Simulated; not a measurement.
# V4GaS8: the cost of one run

Method: DFT, PAW plane waves, pbe+U.

4 further runs of the same task are left out: 4 for a known fault of the program.

## Step 1: The structure to begin with

Symmetry: R3m, No. 160, trigonal system. Conventional cell: a = 6.799 Å, b = 6.799 Å, c = 16.782 Å, α = 90.00°, β = 90.00°, γ = 120.00°. V (site symmetry m) has 6 S at 2.25 to 2.52 Å as nearest neighbours. V (site symmetry 3m) is surrounded by 6 S at 2.27 to 2.50 Å. Ga (site symmetry 3m) is surrounded by 4 S at 2.30 to 2.32 Å. S (site symmetry 3m) is surrounded by 1 Ga at 2.32 Å and 3 V at 2.51 Å. S (site symmetry m) is surrounded by 1 Ga at 2.30 Å and 3 V at 2.50 to 2.52 Å. S (site symmetry m) has 3 V at 2.25 to 2.27 Å as nearest neighbours. S (site symmetry 3m) has 3 V at 2.29 Å as nearest neighbours.

Structure file:

```cif
data_structure
_symmetry_space_group_name_H-M 'R3m:H'
_symmetry_Int_Tables_number 160
_cell_length_a 6.7990
_cell_length_b 6.7990
_cell_length_c 16.7820
_cell_angle_alpha 90.000
_cell_angle_beta 90.000
_cell_angle_gamma 120.000
_cell_volume 671.84
loop_
_atom_site_label
_atom_site_type_symbol
_atom_site_symmetry_multiplicity
_atom_site_Wyckoff_symbol
_atom_site_fract_x
_atom_site_fract_y
_atom_site_fract_z
_atom_site_occupancy
V1 V 9 b 0.19430 0.38860 0.20010 1
V2 V 3 a 0.33333 0.66667 0.05697 1
Ga1 Ga 3 a 0.00000 0.00000 0.00000 1
S1 S 3 a 0.00000 0.00000 0.13840 1
S2 S 9 b 0.84937 0.69873 0.28503 1
S3 S 9 b 0.50193 0.00387 0.12257 1
S4 S 3 a 0.33333 0.66667 0.29517 1
```

## Step 2: A run

input.yaml

```yaml
crystal:
  lattice:
    - [3.3995, 1.96270224, 5.594]
    - [-3.3995, 1.96270224, 5.594]
    - [0.0, -3.92540448, 5.594]
  atoms:
    - { symbol: V, position: [0.3944, 0.3944, 0.8115], spin: 2.0 }
    - { symbol: V, position: [0.8115, 0.3944, 0.3944], spin: 2.0 }
    - { symbol: V, position: [0.3944, 0.8115, 0.3944], spin: 2.0 }
    - { symbol: V, position: [0.3903, 0.3903, 0.3903], spin: 2.0 }
    - { symbol: Ga, position: [0.0, 0.0, 0.0] }
    - { symbol: S, position: [0.1384, 0.1384, 0.1384] }
    - { symbol: S, position: [0.1344, 0.1344, 0.5863] }
    - { symbol: S, position: [0.5863, 0.1344, 0.1344] }
    - { symbol: S, position: [0.1344, 0.5863, 0.1344] }
    - { symbol: S, position: [0.6245, 0.6245, 0.1187] }
    - { symbol: S, position: [0.1187, 0.6245, 0.6245] }
    - { symbol: S, position: [0.6245, 0.1187, 0.6245] }
    - { symbol: S, position: [0.6285, 0.6285, 0.6285] }
  symmetry: { tolerance: 0.0003 }
hamiltonian:
  xc: pbe
  pseudopotentials: { kind: paw, paw: { folder: soft_1 } }
  hubbard: { sites: [{ species: V, l: d, u_eff: 3.1 }] }
basis:
  ecutwfc: 420
magnetization:
  spin_polarized: true
scf:
  occupations: { method: fermi_dirac, width: 0.05 }
kpoints:
  mp_grid: { grid: [5, 5, 5], shift: [0, 0, 0] }
output:
  forces: true
  stress: true
  eigenvalues: true
```

Run with:

```console
$ dft run input.yaml --threads 4 --pin off --max-ram 10240MiB --backend cpu --events-out ev --progress --plain --runs-dir out
```

What time and memory should one allow on 4 threads of Intel Xeon 6975P-C (Granite Rapids), shared host?

About 8.6 min, with a peak of 5.2 GiB.
